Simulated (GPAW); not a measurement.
Crystal: SiTe2.

```
Te Si
1.0
     3.80047    0.00000    0.00000
    -1.90024    3.29130    0.00000
     0.00000    0.00000    7.07909
Te Si
2 1
Direct
  0.66667 0.33333 0.22659
  0.33333 0.66667 0.77341
  0.00000 0.00000 0.00000
```

The cell comes from a database or a generator and needn't be the stable form of this composition.

Base run:

- Program: GPAW 26.7.0
- Functional: PBE
- Potentials or basis: GPAW PAW data sets (gpaw-data 1.2.1)
- Cutoff: 600 eV
- Basis: pw
- k mesh: 8 × 8 × 4
- Occupations: gaussian, width 0.02 eV
- Spin: no spin polarisation

Its results: band gap on the k mesh none (metal or under the smearing width); pressure 0.4 GPa; largest force 0.214 eV/Å.

Problem. The run is repeated on the same cell with these changes: functional from PBE to PBEsol; potentials or basis from GPAW PAW data sets (gpaw-data 1.2.1) to PAW data sets generated in the run's folder for this functional. What comes out?

Solution. Band gap on the k mesh none (metal or under the smearing width); pressure -1.7 GPa; largest force 0.063 eV/Å.

Caveats: this functional lacks dispersion, which binds the layers, so the pressure and a relaxed spacing across them are unreliable.

Wall time of the runs with 3 atoms in the input: PBE single point, 21 s; PBEsol single point, 23 s. They ran on one thread of Intel Xeon Platinum 8488C (Sapphire Rapids). The times give a sense of scale, and aren't a controlled comparison. The hosts were shared with other jobs.
